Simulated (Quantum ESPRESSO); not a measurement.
## CuS: equation of state with PBE

The system is CuS.

```
CELL_PARAMETERS angstrom
3.62300 0.00000 0.00000
-1.81150 3.13761 0.00000
0.00000 0.00000 5.32036
ATOMIC_POSITIONS crystal
Cu 0.33333 0.66667 0.98421
S 0.66667 0.33333 0.89165
```

Measurements of this composition are mostly on another form, of space group No. 194.

- Program: Quantum ESPRESSO 7.5
- Task: equation of state
- Functional: PBE
- Potentials or basis: SSSP 1.3 efficiency PBE
- Cutoff: 748 eV
- Density cutoff: 5987 eV
- k mesh: 9 × 9 × 5
- Occupations: fermi-dirac, width 0.05 eV
- Spin: no spin polarisation

```yaml
Equilibrium_volume: 31.35 Å³/atom
Bulk_modulus_at_fixed_shape_and_positions: 42 GPa
Pressure_derivative_of_the_bulk_modulus: 4.5
```

Energy against volume, from the lowest point:
| volume (Å³/atom) | energy (meV/atom) |
| --- | --- |
| 28.425 | 42.39 |
| 29.030 | 25.62 |
| 29.635 | 13.47 |
| 30.240 | 5.39 |
| 30.845 | 1.03 |
| 31.449 | 0.00 |
| 32.054 | 1.95 |

All runs of the series together: 5.6 min on 1 thread of Arm Neoverse V1 (shared host).

Caveat: the cell was scaled at fixed shape and fractional positions, which overstates the stiffness of a crystal with free parameters, most of all of layers and chains; this functional lacks dispersion, which binds the layers, so the pressure and a relaxed spacing across them are unreliable; the run has no spin polarisation.
